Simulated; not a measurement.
What spin–orbit coupling does to the bands of YTl

```
Y Tl
1.0
     3.77760    0.00000    0.00000
     0.00000    3.77760    0.00000
     0.00000    0.00000    3.77760
Y Tl
1 1
Direct
  0.50000 0.50000 0.50000
  0.00000 0.00000 0.00000
```

Atoms are numbered in the order listed.

The cell is the one relaxed in the Materials Project (mp-11575), not relaxed further here; entries there can be hypothetical.

Methods: DFT, PBE, all-electron LAPW, scalar-relativistic; DFT, PBE, all-electron LAPW, Dirac equation with spin-orbit coupling.

Numerical set-up: a Γ-centred 11×11×11 k mesh, Fermi–Dirac smearing of 0.08 eV, basis error target 0.5 meV/atom, no spin polarisation.

Levels between -4 and 3 eV, each run counted from its own valence-band top where it has a gap, else its Fermi level. Scalar levels are listed once for both spins; with the coupling every spinor state is counted. Levels near the edges of the range can cross them.

Q: At Γ (0.000, 0.000, 0.000) the scalar-relativistic levels are -0.15 (×2). What are they with spin–orbit coupling?

A: -0.13 (×4), 1.89 (×2).

Q: At R (0.500, 0.500, 0.500) the scalar-relativistic levels are -2.47 (×3). What are they with spin–orbit coupling?

A: -2.98 (×2), -2.23 (×4).

Q: At M (0.500, 0.500, 0.000) the scalar-relativistic levels are -1.47 (×2), -0.14, 2.30 (×2). What are they with spin–orbit coupling?

A: -1.81 (×2), -1.21 (×2), -0.11 (×2), 2.30 (×2), 2.32 (×2).

Time and hardware: of two timed runs behind this (inputs of 2 atoms), the shorter needed 31 s of wall time and the longer 3.5 min, on one thread (processor not recorded). Launch command: `dft run input.yaml --threads 1 --pin off --max-ram 2048MiB --backend cpu --events-out ev --progress --plain --runs-dir out`. The program was a development build.
